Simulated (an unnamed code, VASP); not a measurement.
**Li2O: VASP beside the unnamed code**

```
Li O
1.0
     0.00000    2.28637    2.28637
     2.28637    0.00000    2.28637
     2.28637    2.28637    0.00000
Li O
2 1
Direct
  0.25000 0.25000 0.25000
  0.75000 0.75000 0.75000
  0.00000 0.00000 0.00000
```

Alike in both runs: functional r2SCAN; k mesh 8 × 8 × 8; occupations gaussian, width 0.02 eV; no spin polarisation.

The unnamed code relaxed the structure, and its values are those at the end. VASP's run is a single point on that final structure, the one shown.

|  | VASP | unnamed code |
| --- | --- | --- |
| version | VASP 6.6.1 | unnamed code |
| potentials or method | VASP PAW PBE potentials, release 64 (Li_sv, O) | scalar-relativistic, plane waves, PAW |
| plane-wave cutoff (eV) | 520 | 500 |
| valence electrons in the cell | 12 | 12 |

|  | VASP | unnamed code | unnamed code less VASP |
| --- | --- | --- | --- |
| gap on the k mesh at the Fermi level (eV) | 5.73 | 5.77 | +0.042 |
| least direct gap on the mesh (eV) | 6.35 | 6.20 | -0.144 |

Caveats: the PAW data sets were made with another functional, which shifts forces and pressure a little (VASP). r2SCAN opens gaps a little over a GGA but as a rule still falls short of measured ones. A k mesh can miss the band edges.

Time and hardware:

|  | VASP | unnamed code |
| --- | --- | --- |
| wall time | not given | 2.9 s |
| run on | 1 core | 4 threads |
| processor | AMD EPYC 7R43 (Zen 3) | Intel Xeon Platinum 8488C (Sapphire Rapids) |
| launch command | `mpirun -np 1 vasp_std > vasp.out` | `dft run input.yaml --threads 4 --pin off --max-ram 14336MiB --backend cpu --events-out ev --progress --plain --runs-dir out` |

Each run was timed once on a host shared with other jobs, which can slow it. The unnamed code's time covers its whole relaxation, of 5 steps. The unnamed code was a development build.
